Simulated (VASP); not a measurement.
**Mg3Si under changes of volume**

One of the cells (20.451 Å³/atom); the others are scaled copies at fixed shape and fractional positions:

```
Si Mg
1.0
     3.14796    0.00000    0.00000
     0.00000    4.96788    0.00000
     0.00000    0.00000    5.23075
Si Mg
1 3
Direct
  0.50000 0.00000 0.16437
  0.50000 0.50000 0.84138
  0.00000 0.50000 0.32648
  0.00000 0.00000 0.66778
```

The cell comes from a database or a generator and needn't be the stable form of this composition.

```yaml
Program: VASP 6.6.1
Functional: PBEsol
Potentials_or_basis: VASP PAW PBE potentials, release 64 (Si, Mg)
Cutoff: 520 eV
k_mesh: 9 × 6 × 5
Occupations: fermi-dirac, width 0.05 eV
Spin: no spin polarisation
```

| volume (Å³/atom) | energy over the lowest point (meV/atom) | pressure (GPa) | largest force (eV/Å) |
| --- | --- | --- | --- |
| 18.847 | 3.57 | 1.8 | 0.030 |
| 19.248 | 0.45 | 0.7 | 0.032 |
| 19.649 | 0.00 | -0.3 | 0.033 |
| 20.451 | 6.03 | -2.0 | 0.036 |
| 20.852 | 12.05 | -2.8 | 0.037 |
| 21.252 | ? | ? | ? |

Problem. What does the run at 21.252 Å³/atom give?

Solution. Energy over the lowest point 19.82 meV/atom; pressure -3.4 GPa; largest force 0.039 eV/Å.

Worked out: A Birch-Murnaghan fit of order 3 (a polynomial in V^(-2/3)) to the other rows has its minimum at 19.52 Å³/atom with B0 = V·E''(V) = 48 GPa and B' = 4.3 at fixed shape and positions, which overstates the stiffness. It gives 19.78 meV/atom at 21.252 Å³/atom, against the run's 19.82, and -dE/dV = -3.4 GPa, against -3.4.

Energies are extrapolated to zero smearing.

Caveats: the PAW data sets were made with another functional, which shifts forces and pressure a little.

Timing: 6 timed runs behind this (PBEsol equation of state; inputs of 4 atoms) took 41 to 64 s of wall time each (median 56 s), on one MPI rank of Intel Xeon Platinum 8488C (Sapphire Rapids). Launch command: `mpirun -np 1 vasp_std > vasp.out`. The hosts were shared, so the times are rough.
